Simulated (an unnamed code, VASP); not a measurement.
One calculation of GaAs, two programs

INCAR

```
SYSTEM = GaAs
PREC = Accurate ; ENCUT = 520
EDIFF = 1E-6 ; ISMEAR = 0
SIGMA = 0.1 ; LREAL = .False.
LASPH = .True. ; NELM = 100
ALGO = Fast ; ISIF = 2
LWAVE = .False. ; LCHARG = .False.
GGA = PE ; NBANDS = 16
```

File KPOINTS:

```
Automatic mesh
0
Gamma
  16 16 16
  0 0 0
```

POSCAR

```
GaAs
1.0
   -2.4394172005      2.5219093091      1.4113931598
    2.4394172005     -2.5219093091      1.4113931598
    2.4394172005      2.5219093091     -1.4113931598
Ga As
1 1
Direct
    0.6862475514      0.1862475514      0.5000000000
    0.8682314486      0.8682314486      0.0000000000
```

Input for the unnamed code:

```yaml
crystal:
  lattice:
    - [-2.4394172005, 2.5219093091, 1.4113931598]
    - [2.4394172005, -2.5219093091, 1.4113931598]
    - [2.4394172005, 2.5219093091, -1.4113931598]
  atoms:
    - { symbol: Ga, position: [0.6862475514, 0.1862475514, 0.5] }
    - { symbol: As, position: [0.8682314486, 0.8682314486, 0.0] }
basis:
  ecutwfc: 420
kpoints:
  mp_grid: { grid: [16, 16, 16] }
hamiltonian:
  xc: pbe
scf:
  occupations: { method: gaussian, width: 0.1 }
output:
  forces: true
  stress: true
  eigenvalues: true
  populations: true
```

Alike in both runs: task single point; functional PBE; k mesh 16 × 16 × 16; occupations gaussian, width 0.1 eV; no spin polarisation.

```csv
,VASP,unnamed code
version,VASP 6.6.1,unnamed code
potentials or method,"VASP PAW PBE potentials, release 64 (Ga_d, As)","scalar-relativistic, plane waves, PAW"
plane-wave cutoff (eV),520,420
valence electrons in the cell,18,28
```

The unnamed code gave:

```
gap on the k mesh at the Fermi level (eV)       : none
pressure (GPa)                                  : 9.6
largest component of the traceless stress (GPa) : 7.97
rms of the force components (eV/Å)              : 0.145
```

Q: Estimate VASP's values.

A: gap on the k mesh at the Fermi level (eV): none; pressure (GPa): 9.9; largest component of the traceless stress (GPa): 8.08; rms of the force components (eV/Å): 0.146.

Atom by atom the forces differ by 0.001 eV/Å (rms over components). A gap of «none» marks a metal or a gap that the smearing closes. The two sets of potentials don't hold the same shells in valence.
